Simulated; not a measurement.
## Perturbing TiH8N2F6

Base: a COD entry whose atoms were relaxed with PBE, the cell held.

```
Ti H N F
1.0
     5.92000    0.00000    0.00000
    -2.96000    5.12687    0.00000
     0.00000    0.00000    4.70200
Ti H N F
1 8 2 6
Cartesian
  0.0000 0.0000 0.0000
  2.9600 1.7090 4.2816
  0.0000 3.4179 0.4204
  2.9600 2.6761 2.8979
  2.1224 1.2254 2.8979
  3.7976 1.2254 2.8979
  0.8376 3.9015 1.8041
  0.0000 2.4508 1.8041
  -0.8376 3.9015 1.8041
  2.9600 1.7090 3.2532
  0.0000 3.4179 1.4488
  1.3453 0.7767 1.0701
  4.5747 0.7767 1.0701
  2.9600 3.5734 1.0701
  0.0000 1.5534 3.6319
  -1.6147 4.3502 3.6319
  1.6147 4.3502 3.6319
```

Sites (sets of like atoms) are named by element and the number of their first atom in this list.

Level of theory: DFT, PBE, plane waves and PAW, scalar-relativistic, 420 eV cutoff, Γ-centred 4×4×5 k-points, Fermi–Dirac smearing 0.02 eV.

Q: Variant: z compressed by 1 %, ions at fixed fractional positions. What happens to the gradients (10²¹ V/m²)?

A: 

```csv
site,atoms,V_zz base,η base,V_zz variant,η variant
Ti,1,0.58,0.00,0.88,0.00
H2,"2, 3",3.12,0.00,3.35,0.00
H4,"4, 5, 6, 7, 8, …",3.01,0.01,3.03,0.01
N,"10, 11",0.40,0.00,0.29,0.00
F,"12, 13, 14, 15, 16, …",4.53,0.08,4.44,0.08
```

The largest change of V_zz is on Ti, from 0.58 to 0.88. In per cent, |V_zz| changes by +52 on Ti, +1 to +7 on H, -2 on F (all sites that start above 0.5).

The lattice is static: at room temperature ammonium may turn and average the couplings of its hydrogen.
For the variant: The atoms aren't relaxed in the changed cell (largest force 0.4 eV/Å).

Of two timed runs behind this (inputs of 17 atoms), the shorter took 9 s of wall time and the longer 29 s, on one thread of Arm Neoverse V2. Launch command: `dft run input.yaml --threads 1 --pin off --max-ram 2560MiB --backend cpu --events-out ev --progress --plain --runs-dir out`. The hosts were shared, and the program was a development build.
